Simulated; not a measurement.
Bi: the effect of functional

Crystal: Bi.

```
CELL_PARAMETERS angstrom
3.51170 -3.15332 0.00000
3.51170 3.15332 0.00000
-1.26858 0.00000 3.13417
ATOMIC_POSITIONS crystal
Bi 0.75306 0.75306 0.85738
Bi 0.24694 0.24694 0.14262
```

This isn't the form of Bi at room conditions, which is rhombohedral.

The cell isn't the ideal one: volume scaled by 1.02.

Alike in all runs:

```yaml
Program: an electronic-structure code
Task: single point
Potentials_or_basis: all-electron LAPW, scalar-relativistic
Cutoff: 187 eV (chosen from the basis error)
Basis_error_allowed: 0.001 eV/atom
k_mesh: 6 × 6 × 9
Occupations: fermi-dirac, width 0.05 eV
Spin: no spin polarisation
```

```tsv
functional	pressure (GPa)	largest force (eV/Å)
LDA	-4.4	0.12
PBEsol	-3.3	0.09
r2SCAN	?	?
```

**Question.** What does the run with functional r2SCAN give?

**Answer.** Pressure -1.7 GPa; largest force 0.17 eV/Å.

Time and hardware: 3 timed runs behind this (inputs of 2 atoms) took 29 to 48 s of wall time each, on one thread of Intel Xeon at 2.7 GHz. The hosts were shared, so the times are rough. The program was a development build.
